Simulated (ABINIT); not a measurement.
# HfS in ABINIT: the effect of functional

HfS:

```
Hf S
1.0
     3.38520    0.00000    0.00000
    -1.69260    2.93167    0.00000
     0.00000    0.00000    3.42924
Hf S
1 1
Direct
  0.00000 0.00000 0.00000
  0.66667 0.33333 0.50000
```

The cell comes from a database or a generator and needn't be the stable form of this composition.

Alike in all runs:

* Program: ABINIT 10.8.3 (patched build)
* Task: single point
* Potentials or basis: JTH PAW PBE v2.0
* Cutoff: 653 eV
* k mesh: 9 × 9 × 8
* Occupations: fermi-dirac, width 0.05 eV
* Spin: no spin polarisation

| functional | pressure (GPa) |
| --- | --- |
| PBE | 1.7 |
| LDA | -7.2 |
| PBEsol | ? |
| RPBE | 4.6 |
| BLYP | 9.3 |
| AM05 | -4.5 |
| revPBE | 3.8 |
| PW91 | 1.8 |
| WC | -3.0 |

What does the run with functional PBEsol give?

Pressure -3.8 GPa.

Caveats: the PAW data sets were made with another functional, which shifts forces and pressure a little (some runs).

Time and hardware: 9 timed runs behind this (inputs of 2 atoms) took 23 to 28 s of wall time each (median 25 s), on one thread of Arm Neoverse V2. The hosts were shared with other jobs, which can slow a run.
